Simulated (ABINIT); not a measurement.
# SnSeS (P3m1) in ABINIT: further runs

The runs below take SnSeS through single point, with r2SCAN, PBEsol, LDA.

Everything below comes from runs of ABINIT 10.8.3 (patched build). Logs are shortened: lines on timing, memory, paths and dates and some standing lists are left out, and cuts for length are marked. The log counts tension as positive stress, the text compression.

## (1) Starting point

Symmetry: P3m1, No. 156, trigonal system. The conventional cell has a = 3.760 Å, b = 3.760 Å, c = 6.364 Å, α = 90.00°, β = 90.00°, γ = 120.00°. Sn (site symmetry 3m) is surrounded by 3 S at 2.61 Å and 3 Se at 2.69 Å. Around Se (site symmetry 3m) lie 3 Sn at 2.69 Å. S (site symmetry 3m) has 3 Sn at 2.61 Å as nearest neighbours.

The cell comes from a database or a generator and needn't be the stable form of this composition.

## (2) Single point, r2SCAN

run.abi reads:

```
# Pseudopotentials
pp_dirpath "./"
pseudos "Sn.GGA_PBE-JTH.xml, Se.GGA_PBE-JTH.xml, S.GGA_PBE-JTH.xml"

# Structure
acell 3*1.0 Angstrom
rprim
     3.7602027100     0.0000000000     0.0000000000
    -1.8801013550     3.2564310702     0.0000000000
     0.0000000000     0.0000000000     6.3640250100
ntypat 3
znucl 50 34 16
natom 3
typat 1 2 3
xred
     0.3333333333     0.6666666667     0.0076460600
     0.0000000000     0.0000000000     0.7577104000
     0.6666666667     0.3333333333     0.2346445400

# Plane-wave basis
ecut 26.0
pawecutdg 48.0

# k points
kptopt 1
ngkpt 6 6 3
nshiftk 1
shiftk 0.0 0.0 0.0

# Exchange and correlation
ixc -497498
usekden 1
pawxcdev 0

# Bands and occupations
nband 17
occopt 3
tsmear 0.05 eV

# SCF cycle
nstep 100
tolvrs 1.0e-7

# Output
iomode 3
prtwf 0
prtden 0
prteig 0
prtebands 0
prtvol 2
```

Potentials or basis: JTH PAW PBE v2.0.

On the command line:

```bash
$ abinit run.abi > log 2>&1
```

run.abo:

```text
.Version 10.8.3 of ABINIT
 Symmetries : space group P3 m 1 (#156); Bravais hP (primitive hexag.)
================================================================================
 Values of the parameters that define the memory need of the present run
     intxc =       0    ionmov =       0      iscf =      17    lmnmax =      18
     lnmax =       6     mgfft =      60  mpssoang =       3    mqgrid =    3751
     natom =       3  nloc_mem =       2    nspden =       1   nspinor =       1
    nsppol =       1      nsym =       6    n1xccc =       1    ntypat =       3
    occopt =       3   xclevel =       2
       mpw =        3346          nfft =       77760          nkpt =          17
 PAW method is used; the additional fine FFT grid is defined by:
   mgfftf=        80    nfftf =    184320
================================================================================
================================================================================

--------------------------------------------------------------------------------
------------- Echo of variables that govern the present computation ------------
--------------------------------------------------------------------------------
 -outvars: echo values of preprocessed input variables --------
            acell      1.8897261259E+00  1.8897261259E+00  1.8897261259E+00 Bohr
              amu      1.18710000E+02  7.89600000E+01  3.20660000E+01
             ecut      2.60000000E+01 Hartree
              ixc     -497498
         kptrlatt        6    0    0      0    6    0      0    0    3
          kptrlen      3.60787930E+01
            natom           3
            nband          17
            ngfft          36      36      60
          ngfftdg          48      48      80
             nkpt          17
            nstep         100
             nsym           6
           ntypat           3
           occopt           3
        pawecutdg      4.80000000E+01 Hartree
         pawxcdev           0
           prtden           0
        prtebands           0
           prteig           0
          prtkden           1
           prtvol           2
            prtwf           0
            rprim      3.7602027100E+00  0.0000000000E+00  0.0000000000E+00
                      -1.8801013550E+00  3.2564310702E+00  0.0000000000E+00
                       0.0000000000E+00  0.0000000000E+00  6.3640250100E+00
          spgroup         156
           tolvrs      1.00000000E-07
           tsmear      1.83746611E-03 Hartree
            typat      1  2  3
          usekden           1
           useylm           1
           xangst     -1.8801013452E-10  2.1709540469E+00  4.8659717068E-02
                      -1.8801015106E-10  1.0854722927E-10  4.8220879359E+00
                       1.8801013548E+00  1.0854770235E+00  1.4932837210E+00
            xcart     -3.5528766313E-10  4.1025085806E+00  9.1953538623E-02
                      -3.5528769439E-10  2.0512453505E-10  9.1124255540E+00
                       3.5528766495E+00  2.0512542904E+00  2.8218972610E+00
[... 257 lines left out ...]
 kpt#   3, nband= 17, wtk=  0.05556, kpt=  0.3333  0.0000  0.0000 (reduced coord)
[... 104 lines left out ...]
  -0.72327   -0.72104   -0.71989   -0.71880   -0.71830   -0.38016   -0.35667   -0.17818
  -0.07741   -0.04514   -0.00922    0.03891    0.06228    0.15923    0.29128    0.29841
   0.32795
      occupation numbers for kpt#  16
   2.00000    2.00000    2.00000    2.00000    2.00000    2.00000    2.00000    2.00000
   2.00000    2.00000    2.00000    2.00000    2.00000    0.00000    0.00000    0.00000
   0.00000
 kpt#  17, nband= 17, wtk=  0.03704, kpt=  0.3333  0.3333  0.3333 (reduced coord)
  -0.72231   -0.72218   -0.71919   -0.71916   -0.71848   -0.36198   -0.35984   -0.18832
  -0.06944   -0.06088   -0.04916    0.05004    0.05574    0.17416    0.29356    0.29630
   0.34485
      occupation numbers for kpt#  17
   2.00000    2.00000    2.00000    2.00000    2.00000    2.00000    2.00000    2.00000
   2.00000    2.00000    2.00000    2.00000    2.00000    0.00000    0.00000    0.00000
   0.00000
 Total charge density [el/Bohr^3]
)     Maximum=    4.4575E+00  at reduced coord.    0.3333    0.6667    0.0125
)Next maximum=    4.4105E+00  at reduced coord.    0.3333    0.6667    0.0000
)     Minimum=   -2.1996E-01  at reduced coord.    0.6667    0.3333    0.2375
)Next minimum=   -2.0734E-01  at reduced coord.    0.6667    0.3333    0.2250
   Integrated=    2.6000E+01

--- !EnergyTerms
iteration_state     : {dtset: 1, }
comment             : Components of total free energy in Hartree
kinetic             :  1.95984095219344E+01
hartree             :  3.89401672399786E+01
xc                  : -1.61725570819598E+01
Ewald energy        : -5.38089594357855E+01
psp_core            :  2.97394520206422E+00
local_psp           : -1.01658354462181E+02
PAW spherical_terms :  5.25711936064107E+01
internal            : -5.75561554095383E+01
'-kT*entropy'       : -2.16187535699147E-08
total_energy        : -5.75561554311570E+01
total_energy_eV     : -1.56618277627093E+03
...

--- !EnergyTermsDC
iteration_state     : {dtset: 1, }
comment             : '"Double-counting" decomposition of free energy'
band_energy         : -8.96882958235926E+00
Ewald energy        : -5.38089594357855E+01
psp_core            :  2.97394520206422E+00
xc_dc               : -4.28784908648335E+01
PAW spherical_terms :  4.51261769108054E+01
internal            : -5.75561577701087E+01
'-kT*entropy'       : -2.16187535699147E-08
total_energy_dc     : -5.75561577917275E+01
total_energy_dc_eV  : -1.56618284050533E+03
...

--- !EnergyTermsWithPAWCore
iteration_state     : {dtset: 1, }
comment             : 'Components of total free energy, including PAW core contributions'
Total energy        : -9.00768001846648E+03
Total energy DC     : -9.00768002082705E+03
Total energy (eV)   : -2.45111460162697E+05
Total energy DC (eV): -2.45111460226931E+05
...

 Cartesian components of stress tensor (hartree/bohr^3)
  sigma(1 1)=  3.62334758E-06  sigma(3 2)=  0.00000000E+00
  sigma(2 2)=  3.62334771E-06  sigma(3 1)=  0.00000000E+00
  sigma(3 3)=  4.12297264E-06  sigma(2 1)=  0.00000000E+00

-Cartesian components of stress tensor (GPa)         [Pressure= -1.1150E-01 GPa]
- sigma(1 1)=  1.06602566E-01  sigma(3 2)=  0.00000000E+00
- sigma(2 2)=  1.06602570E-01  sigma(3 1)=  0.00000000E+00
- sigma(3 3)=  1.21302043E-01  sigma(2 1)=  0.00000000E+00

== END DATASET(S) ==============================================================
================================================================================

 -outvars: echo values of variables after computation  --------
            acell      1.8897261259E+00  1.8897261259E+00  1.8897261259E+00 Bohr
           etotal     -5.7556157792E+01
            fcart     -4.0420132582E-28 -2.3336574427E-28 -3.9513310082E-04
                       8.0840265163E-28  4.6673148854E-28  5.5038361858E-04
                      -4.0420132582E-28 -2.3336574427E-28 -1.5525051776E-04
            rprim      3.7602027100E+00  0.0000000000E+00  0.0000000000E+00
                      -1.8801013550E+00  3.2564310702E+00  0.0000000000E+00
                       0.0000000000E+00  0.0000000000E+00  6.3640250100E+00
           strten      3.6233475755E-06  3.6233477113E-06  4.1229726434E-06
                       0.0000000000E+00  0.0000000000E+00  0.0000000000E+00
           xangst     -1.8801013452E-10  2.1709540469E+00  4.8659717068E-02
                      -1.8801015106E-10  1.0854722927E-10  4.8220879359E+00
                       1.8801013548E+00  1.0854770235E+00  1.4932837210E+00
             xred      3.3333333330E-01  6.6666666670E-01  7.6460600000E-03
                      -3.3333410106E-11  3.3333188062E-11  7.5771040000E-01
                       6.6666666663E-01  3.3333333337E-01  2.3464454000E-01
 Calculation completed.
```

Run time: 1.7 min. Hardware: 1 thread of Arm Neoverse V2, shared host; peak memory 0.21 GiB.

Results:

```yaml
Free_energy: -1566.1828 eV
Pressure: -0.1 GPa
Largest_force: 0.028 eV/Å
Band_gap_on_the_k_mesh: 1.28 eV, indirect (least direct gap 1.75 eV)
Valence_electrons_inside_the_program's_atomic_spheres: Sn 11.83; Se 3.96; S 3.54
```

Forces on the atoms (eV/Å):
```
Sn   0.000  0.000 -0.020
Se   0.000  0.000  0.028
S    0.000  0.000 -0.008
```

Levels at points of the mesh, in eV from the valence-band top:
```
           k point  band 11  band 12  band 13  band 14  band 15  band 16
(0.00, 0.00, 0.00)    -0.32    -0.03    -0.03     1.78     3.84     5.34
(0.50, 0.00, 0.00)    -2.60    -0.93    -0.31     1.50     4.61     6.27
```

Caveat: totals of a meta-GGA on PAW files have another zero than those of a GGA; the PAW data sets were made with another functional, which shifts forces and pressure a little; spin-orbit coupling is left out, which moves the levels of the heavy elements; an odd mesh through Γ misses points on the zone boundary, where band edges often lie.

## (3) Single point, PBEsol

Edit run.abi of step 2 so:

```diff
@@ -2,3 +2,3 @@
 pp_dirpath "./"
-pseudos "Sn.GGA_PBE-JTH.xml, Se.GGA_PBE-JTH.xml, S.GGA_PBE-JTH.xml"
+pseudos "Sn.upf, Se.upf, S.upf"
 
@@ -20,4 +20,3 @@
 # Plane-wave basis
-ecut 26.0
-pawecutdg 48.0
+ecut 1061.244064 eV
 
@@ -30,8 +29,6 @@
 # Exchange and correlation
-ixc -497498
-usekden 1
-pawxcdev 0
+ixc -116133
 
 # Bands and occupations
-nband 17
+nband 22
 occopt 3
@@ -41,3 +38,3 @@
 nstep 100
-tolvrs 1.0e-7
+tolvrs 1.0e-10
 
@@ -49,2 +46,2 @@
 prtebands 0
-prtvol 2
+enunit 1
```

Potentials or basis: PseudoDojo NC SR PBEsol v0.4.1 standard.

On the command line:

```bash
$ mpirun --bind-to none -np 4 abinit run.abi > log 2>&1
```

Run time: 23 s. Hardware: 4 MPI ranks of Intel Xeon 6975P-C (Granite Rapids), shared host; peak memory 0.36 GiB.

It converged, with:

```yaml
Free_energy: -5736.0324 eV
Pressure: -0.6 GPa
Largest_force: 0.068 eV/Å
Band_gap_on_the_k_mesh: 0.91 eV, indirect (least direct gap 1.30 eV)
Valence_electrons_inside_the_program's_atomic_spheres: Sn 10.48; Se 13.21; S 3.84
```

Forces on the atoms (eV/Å):
```
Sn   0.000  0.000 -0.010
Se   0.000  0.000 -0.059
S    0.000  0.000  0.068
```

Stress tensor (GPa, compression positive):
```
-0.89  0.00  0.00
 0.00 -0.89  0.00
 0.00  0.00 -0.16
```

Levels at points of the mesh, in eV from the valence-band top:
```csv
k point,band 15,band 16,band 17,band 18,band 19,band 20,band 21,band 22
"(0.00, 0.00, 0.00)",-0.91,-0.29,-0.03,-0.03,1.27,3.21,4.85,4.85
"(0.50, 0.00, 0.00)",-2.62,-2.53,-0.95,-0.31,1.16,4.01,5.67,5.78
```

Caveat: spin-orbit coupling is left out, which moves the levels of the heavy elements; an odd mesh through Γ misses points on the zone boundary, where band edges often lie; this functional lacks dispersion, which binds the layers, so the pressure and a relaxed spacing across them are unreliable.

## (4) Single point, LDA

Edit run.abi of step 3 so:

```diff
@@ -1,2 +1 @@
-# Pseudopotentials
 pp_dirpath "./"
@@ -4,3 +3,2 @@
 
-# Structure
 acell 3*1.0 Angstrom
@@ -19,6 +17,4 @@
 
-# Plane-wave basis
-ecut 1061.244064 eV
+ecut 40.0
 
-# k points
 kptopt 1
@@ -28,6 +24,4 @@
 
-# Exchange and correlation
-ixc -116133
+ixc 7
 
-# Bands and occupations
 nband 22
@@ -36,3 +30,2 @@
 
-# SCF cycle
 nstep 100
@@ -40,6 +33,4 @@
 
-# Output
 iomode 3
 prtwf 0
-prtden 0
 prteig 0
@@ -47 +38,6 @@
 enunit 1
+prtden 1
+prtvha 1
+prtvclmb 1
+prtpot 1
+prtelf 1
```

Potentials or basis: PseudoDojo NC SR LDA v0.4.1 standard.

On the command line:

```bash
$ mpirun --bind-to none -np 4 abinit run.abi > log 2>&1
```

run.abo:

```text
.Version 10.8.3 of ABINIT
 Symmetries : space group P3 m 1 (#156); Bravais hP (primitive hexag.)
================================================================================
 Values of the parameters that define the memory need of the present run
     intxc =       0    ionmov =       0      iscf =       7    lmnmax =       6
     lnmax =       6     mgfft =      72  mpssoang =       3    mqgrid =    3424
     natom =       3  nloc_mem =       1    nspden =       1   nspinor =       1
    nsppol =       1      nsym =       6    n1xccc =    2501    ntypat =       3
    occopt =       3   xclevel =       1
       mpw =        6408          nfft =      145800          nkpt =          17
================================================================================
================================================================================

--------------------------------------------------------------------------------
------------- Echo of variables that govern the present computation ------------
[... 233 lines left out ...]

== END DATASET(S) ==============================================================
================================================================================

 -outvars: echo values of variables after computation  --------
            acell      1.8897261259E+00  1.8897261259E+00  1.8897261259E+00 Bohr
           etotal     -2.1085402236E+02
            fcart     -2.5262582863E-28  4.3756077051E-28 -5.7306798466E-04
                       4.2946390868E-28 -7.4385330986E-28  1.6178526021E-03
                      -1.7683808004E-28  3.0629253935E-28 -1.0447846175E-03
            rprim      3.7602027100E+00  0.0000000000E+00  0.0000000000E+00
                      -1.8801013550E+00  3.2564310702E+00  0.0000000000E+00
                       0.0000000000E+00  0.0000000000E+00  6.3640250100E+00
           strten      8.2750748790E-05  8.2750749009E-05  6.2008235346E-05
                       0.0000000000E+00  0.0000000000E+00  0.0000000000E+00
           xangst     -1.8801013452E-10  2.1709540469E+00  4.8659717068E-02
                      -1.8801015106E-10  1.0854722927E-10  4.8220879359E+00
                       1.8801013548E+00  1.0854770235E+00  1.4932837210E+00
             xred      3.3333333330E-01  6.6666666670E-01  7.6460600000E-03
                      -3.3333410106E-11  3.3333188062E-11  7.5771040000E-01
                       6.6666666663E-01  3.3333333337E-01  2.3464454000E-01
 Calculation completed.
```

Wall time 46 s (4 MPI ranks of Intel Xeon Platinum 8375C at 2.90GHz (Ice Lake), shared host); peak memory 0.4 GiB.

What came out:

```yaml
Free_energy: -5737.6302 eV
Pressure: -2.2 GPa
Largest_force: 0.083 eV/Å
Band_gap_on_the_k_mesh: 0.83 eV, indirect (least direct gap 1.17 eV)
Valence_electrons_inside_the_program's_atomic_spheres: Sn 10.49; Se 13.24; S 3.84
```

Forces in eV/Å, atoms in the order of the input:
```
Sn   0.000  0.000 -0.029
Se   0.000  0.000  0.083
S    0.000  0.000 -0.054
```

Caveat: spin-orbit coupling is left out, which moves the levels of the heavy elements; an odd mesh through Γ misses points on the zone boundary, where band edges often lie.

## (5) Summary

| level | potentials or basis | cutoff (eV) | fine-grid cutoff | gap on the mesh (eV) | pressure (GPa) | largest force (eV/Å) |
| --- | --- | --- | --- | --- | --- | --- |
| r2SCAN | JTH PAW PBE v2.0 | 707 | 1306.15 eV | 1.28 | -0.1 | 0.03 |
| PBEsol | PseudoDojo NC SR PBEsol v0.4.1 standard | 1061 | - | 0.91 | -0.6 | 0.07 |
| LDA | PseudoDojo NC SR LDA v0.4.1 standard | 1088 | - | 0.83 | -2.2 | 0.08 |

Alike in all rows: task single point; no spin polarisation; cell as given; k mesh 6 × 6 × 3; smearing fermi-dirac 0.05 eV.

Caveats: spin-orbit coupling is left out, which moves the levels of the heavy elements; an odd mesh through Γ misses points on the zone boundary, where band edges often lie; totals of a meta-GGA on PAW files have another zero than those of a GGA (some runs); the PAW data sets were made with another functional, which shifts forces and pressure a little (some runs); this functional lacks dispersion, which binds the layers, so the pressure and a relaxed spacing across them are unreliable (some runs).

Total energies depend on the potentials used, so only differences within one code and one set of settings carry meaning.
